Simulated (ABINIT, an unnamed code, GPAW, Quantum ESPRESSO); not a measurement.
**TaW: programs and potentials compared**

```
CELL_PARAMETERS angstrom
1.61413 -2.30703 0.00000
1.61413 2.30703 0.00000
0.00000 0.00000 4.52140
ATOMIC_POSITIONS crystal
W 0.50000 0.50000 0.50000
Ta 0.00000 0.00000 0.00000
```

The cell comes from a database or a generator and needn't be the stable form of this composition.

Alike in all runs: task single point; functional PBEsol; k mesh 10 × 10 × 6; occupations fermi-dirac, width 0.05 eV; no spin polarisation; no spin-orbit coupling. Pressure is positive in compression and, in plane waves, holds the error of the finite cutoff.

```csv
program and potentials,plane-wave cutoff (eV),notes,band gap (eV),pressure (GPa)
"GPAW, PAW data sets generated for this functional",600,-,no gap,-4.91
"ABINIT, PseudoDojo NC SR PBEsol v0.4.1 standard",1007,-,no gap,-4.87
"unnamed code, all-electron LAPW, scalar-relativistic",-,-,no gap,-5.02
"Quantum ESPRESSO, GBRV 1.5 PBEsol",762,-,?,?
```

**Question.** Estimate from the other rows what the run with Quantum ESPRESSO, GBRV 1.5 PBEsol gave.

**Answer.** No band gap; pressure -5.01 GPa. The other rows, which needn't bracket it: pressure -5.02 to -4.87.

The unnamed code was a development build. The version of Quantum ESPRESSO was 7.5.
